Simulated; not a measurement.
# AlGaN2: compression at zero temperature

The task here is to estimate one member of a computed series from the others.

Program: an electronic-structure code. Level of theory: DFT LDA, scalar-relativistic, plane waves, PAW. These are calculated values, not measurements.

2 further runs of the same task are left out: 2 set aside as unsound or not needed.

### Starting point

Symmetry: P3m1, No. 156, trigonal system. The conventional cell has a = 3.119 Å, b = 3.119 Å, c = 5.052 Å, α = 90.00°, β = 90.00°, γ = 120.00°. Around Al (site symmetry 3m) lie 4 N at 1.88 to 1.89 Å. Ga (site symmetry 3m) is surrounded by 4 N at 1.92 to 1.94 Å. Around N (site symmetry 3m) lie 3 Al at 1.89 Å and 1 Ga at 1.94 Å. N (site symmetry 3m) has 1 Al at 1.88 Å and 3 Ga at 1.92 Å as nearest neighbours.

Coordinates:

```
CELL_PARAMETERS angstrom
3.11940 0.00000 0.00000
-1.55970 2.70148 0.00000
0.00000 0.00000 5.05209
ATOMIC_POSITIONS crystal
Al 0.00000 0.00000 0.99952
Ga 0.66667 0.33333 0.49720
N 0.66667 0.33333 0.11284
N 0.00000 0.00000 0.62684
```

It goes back to an entry of the Materials Project, which need not be the stable form.

This cell was relaxed beforehand with the same method: volume 10.64 Å³/atom, gap on the mesh 3.09 eV.

The first run:

input.yaml reads:

```yaml
crystal:
  lattice:
    - [3.1489487346, 0.0, 0.0]
    - [-1.5744743673, 2.7270695994, 0.0]
    - [0.0, 0.0, 5.0999458022]
  atoms:
    - { symbol: Al, position: [0.0, 0.0, 0.9995151811] }
    - { symbol: Ga, position: [0.6666666667, 0.3333333333, 0.4972036879] }
    - { symbol: "N", position: [0.6666666667, 0.3333333333, 0.1128430026] }
    - { symbol: "N", position: [0.0, 0.0, 0.6268381384] }
basis:
  ecutwfc: 420
kpoints:
  mp_grid: { grid: [12, 12, 6] }
hamiltonian:
  xc: lda
scf:
  occupations: { method: gaussian, width: 0.02 }
output:
  forces: true
  stress: true
  eigenvalues: true
relax:
  adjacent_minimum: "off"
  f_tol: 0.008
  max_steps: 50
  cell: { stress_tol: 0.08, p_target: -3.0 }
```

The run is started by

```sh
dft run input.yaml --threads 1 --pin off --max-ram 2560MiB --backend cpu --events-out ev --progress --plain --runs-dir out
```

Steps of the session up to this table: -3 GPa; The gap over the whole zone at -3 GPa; Relaxing at 3 GPa; Band edges over the zone at 3 GPa; Relaxing at 8 GPa; Band edges over the zone at 8 GPa; 15 GPa; The gap over the whole zone at 15 GPa; Relaxing at 30 GPa; The gap over the whole zone at 30 GPa; 60 GPa; Band edges over the zone at 60 GPa.

One table of the session follows, with a row left open; its other results are not shown here.

Lengths are those of the vectors of the cell that was run:

```
P (GPa)  V (Å³/atom)  a (Å)  b (Å)  c (Å)  ΔH (eV/atom)
     -3        10.81  3.135  3.135  5.079        -0.201
      0        10.64  3.119  3.119  5.052         0.000
      3            ?      ?      ?      ?             ?
      8        10.27  3.082  3.082  4.990         0.522
     15         9.99  3.055  3.055  4.943         0.964
     30         9.49  3.005  3.005  4.856         1.875
     60         8.76  2.928  2.928  4.719         3.579
```

Estimate the missing values for P (GPa) = 3.

Worked estimate for «V (Å³/atom)». A straight line through the neighbours (0, 10.64) and (8, 10.27) gives 10.64 + (10.27 − 10.64) × (3 − 0) / (8 − 0) = 10.50; a parabola fitted to 4 rows on both sides gives 10.50.

As computed: V (Å³/atom): 10.49; a (Å): 3.105; b (Å): 3.105; c (Å): 5.028; ΔH (eV/atom): 0.198. In «V (Å³/atom)» the line misses by +0.01 and the parabola by +0.01.

ΔH is E + PV over the energy at zero pressure; a, b and c are the vectors of the computed cell.

Time and hardware: 13 of the runs behind this (inputs of 4 atoms) took 5 to 27 s of wall time each (median 12 s), on one thread of Intel Xeon 6975P-C (Granite Rapids). Among them: LDA cell relaxation, 27 s. The hosts were shared, and the program was a development build.
